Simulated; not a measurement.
LaI

```xyz
4
Lattice="3.9292 0.0000 0.0000 -1.9646 3.4028 0.0000 0.0000 0.0000 9.7120" Properties=species:S:1:pos:R:3 pbc="T T T"
La    0.0000    0.0000    0.0000
La    0.0000    0.0000    4.8560
I     0.0000    2.2685    2.4280
I     1.9646    1.1343    7.2840
```

Atom numbers follow the list: La1, La2, I3, I4.

Conventional cell: a = 3.929 Å, b = 3.929 Å, c = 9.712 Å, α = 90.00°, β = 90.00°, γ = 120.00°. La (atom 1) has 6 I at 3.32 Å as nearest neighbours. I (atom 3) is surrounded by 6 La at 3.32 Å.

The cell is COD entry 4343902, as deposited and not checked against the literature; nothing was relaxed.

Spin–orbit coupling is left out, though it moves levels of the heavy atoms by tenths of an eV or more.

Levels of theory: DFT, PBE, all-electron LAPW, scalar-relativistic; DFT, PBE, PAW with the program's default frozen-core files, scalar-relativistic.

For LAPW: a Γ-centred 8×8×3 k mesh, Fermi–Dirac smearing of 0.02 eV, basis error target 1 meV/atom, no spin polarisation. PAW takes a cutoff of 420 eV at this cell. The runs share mesh, smearing and spin set-up. Values come from LAPW unless marked.

```
Density of states at the Fermi level (0.2 eV bin) : 0.68 states/eV per cell
Volume per atom                                   : 219.1 bohr³
```

(1) Give the computed value. Band gap.

(2) Give the computed value. Löwdin charges (with 0.18 e of the cell spilling out of the atomic basis, so their sizes and signs hang on that basis).

(3) Give the computed value. Pressure at this cell.

(4) Stress xx, yy, zz (compression positive): what does the calculation give?

(5) Bader charges (from the PAW run): what does the calculation give?

Answers

(1) None at this level of theory (metallic, semimetallic, or a small gap that the functional closes).

(2) La1 -0.12, I3 0.21 e.

(3) 1.10 GPa.

(4) 1.25, 1.25, 0.82 GPa.

(5) La1 +0.84, I3 -0.84 e.

Timing: of two timed runs behind this (inputs of 4 atoms), the shorter took 32 s of wall time and the longer 57 s, on one thread (processor not recorded). Launch command: `dft run input.yaml --threads 1 --pin off --max-ram 3072MiB --backend cpu --events-out ev --progress --plain --runs-dir out`. The program was a development build.
